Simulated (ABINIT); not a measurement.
The system is BaF2 (Frankdicksonite).

```
CELL_PARAMETERS angstrom
0.00000 3.10005 3.10005
3.10005 0.00000 3.10005
3.10005 3.10005 0.00000
ATOMIC_POSITIONS crystal
Ba 0.00000 0.00000 0.00000
F 0.75000 0.75000 0.75000
F 0.25000 0.25000 0.25000
```

Base run:

* Program: ABINIT 10.8.3 (patched build)
* Functional: PBEsol
* Potentials or basis: JTH PAW PBE v2.0
* Cutoff: 626 eV
* k mesh: 5 × 5 × 5
* Occupations: fermi-dirac, width 0.05 eV
* Spin: no spin polarisation

Its results: band gap on the k mesh 6.64 eV, indirect (least direct gap 6.72 eV); pressure -0.9 GPa.

Q: The run is repeated on the same cell with these changes: functional from PBEsol to LDA; potentials or basis from JTH PAW PBE v2.0 to JTH PAW LDA v2.0. What comes out?

A: Band gap on the k mesh 6.39 eV, indirect (least direct gap 6.48 eV); pressure -3.7 GPa.

Caveats: this set's barium file shifts pressures by 1.5 GPa and gaps by 0.1 eV against other sets; spin-orbit coupling is left out, which moves the levels of the heavy elements; an odd mesh through Γ misses points on the zone boundary, where band edges often lie; the PAW data sets were made with another functional, which shifts forces and pressure a little (some runs).

Wall-clock times with 3 atoms in the input: LDA single point, 11 s; PBEsol single point, 20 s. They ran on one thread of Arm Neoverse V1. Launch command: `abinit run.abi > log 2>&1`. Each time covers all that its run computed. The hosts were shared with other jobs.
